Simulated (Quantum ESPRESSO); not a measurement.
A run of Quantum ESPRESSO 7.5 is set up as follows.

pw.in

```
&CONTROL
  calculation = 'scf'
  prefix = 'pwscf'
  outdir = './tmp'
  pseudo_dir = './pseudo'
  tprnfor = .true.
  disk_io = 'low'
/
&SYSTEM
  ibrav = 0
  celldm(1) = 8
  nat = 6
  ntyp = 2
  ecutwfc = 50
  ecutrho = 250
  nbnd = 34
  occupations = 'smearing'
  smearing = 'mv'
  degauss = 0.00734986
  vdw_corr = 'grimme-d3'
  dftd3_version = 3
/
&ELECTRONS
  conv_thr = 6d-09
  electron_maxstep = 150
  mixing_beta = 0.3
  mixing_mode = 'local-TF'
  tqr = .true.
/
ATOMIC_SPECIES
Se    78.9710 se_pbe_v1.uspp.F.UPF
Ta   180.9479 ta_pbe_v1.uspp.F.UPF
CELL_PARAMETERS alat
  0.8118736565827   0.0000000000000   0.0000000000000
 -0.4059368282988   0.7031032112683   0.0000000000000
  0.0000000000000   0.0000000000000   5.8120877309733
ATOMIC_POSITIONS crystal
Se     0.0000000000    0.0000000000    0.3048161562
Ta     0.6666666667    0.3333333333    0.3698774375
Se     0.3333333333    0.6666666667    0.4349387187
Se     0.6666666667    0.3333333333    0.5650612813
Ta     0.3333333333    0.6666666667    0.6301225625
Se     0.0000000000    0.0000000000    0.6951838438
K_POINTS automatic
9 9 1 0 0 0
```

File pp_density.in:

```
&INPUTPP
  prefix = 'pwscf'
  outdir = './tmp'
  filplot = 'density.dat'
  plot_num = 0
/
&PLOT
  nfile = 1
  filepp(1) = 'density.dat'
  iflag = 3
  output_format = 6
  fileout = 'density.cube'
/
```

The input pp_potential.in:

```
&INPUTPP
  prefix = 'pwscf'
  outdir = './tmp'
  filplot = 'potential.dat'
  plot_num = 11
/
&PLOT
  nfile = 1
  filepp(1) = 'potential.dat'
  iflag = 3
  output_format = 6
  fileout = 'potential.cube'
/
```

Potentials or basis: GBRV 1.5 PBE.

The run is started by

```bash
$ OMP_NUM_THREADS=1 mpirun -n 2 pw.x -nk 2 -in pw.in > pw.out
$ OMP_NUM_THREADS=1 mpirun -n 1 pp.x -in pp_density.in > pp_density.out
$ OMP_NUM_THREADS=1 mpirun -n 1 pp.x -in pp_potential.in > pp_potential.out
```

Question: Estimate the work function of the upper face.

Answer: 4.70 eV.

Question: What does it give for the work function of the lower face?

Answer: 4.70 eV.

Question: Predict the largest force.

Answer: 1.238 eV/Å.

Question: Estimate the band gap on the k mesh.

Answer: None (metal or under the smearing width).

Forces on the atoms (eV/Å):
```
Se   0.000  0.000 -1.238
Ta   0.000  0.000  0.075
Se   0.000  0.000  1.169
Se   0.000  0.000 -1.169
Ta   0.000  0.000 -0.075
Se   0.000  0.000  1.238
```

Caveat: real space augmentation costs some meV and hundredths of eV per Å; the cell's inner coordinates are idealised or old, which leaves forces on the atoms. Spin-orbit coupling is left out, which matters for the levels of Ta.

Timing: the Quantum ESPRESSO run behind this took 67 s on 2 MPI ranks of Arm Neoverse V2. The host was shared with other jobs, which can slow a run.
